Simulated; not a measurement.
CuPd (Skaergaardite): the effect of functional

Crystal: CuPd (Skaergaardite).

```xyz
2
Lattice="2.9270 0.0000 0.0000 0.0000 2.9270 0.0000 0.0000 0.0000 2.9270" Properties=species:S:1:pos:R:3 pbc="T T T"
Pd    1.4635    1.4635    1.4635
Cu    0.0000    0.0000    0.0000
```

The cell isn't the ideal one: volume scaled by 0.94.

Alike in all runs:

| Quantity | Value |
| --- | --- |
| Program | unnamed code |
| Task | single point |
| Potentials or basis | all-electron LAPW, scalar-relativistic |
| Cutoff | 310 eV (chosen from the basis error) |
| Basis error allowed | 0.001 eV/atom |
| k mesh | 9 × 9 × 9 |
| Occupations | fermi-dirac, width 0.05 eV |
| Spin | no spin polarisation |

Question: One run gave: pressure 10.7 GPa. Which functional did it use?
A. PBEsol
B. r2SCAN
C. LDA

Answer: B.

| functional | pressure (GPa) |
| --- | --- |
| LDA | 0.6 |
| PBEsol | 7.2 |
| r2SCAN | 10.7 |

Timing: 3 timed runs behind this (inputs of 2 atoms) needed 7 to 9.2 s of wall time each, on one thread of Intel Xeon 6975P-C (Granite Rapids). The hosts were shared, and the program was a development build.
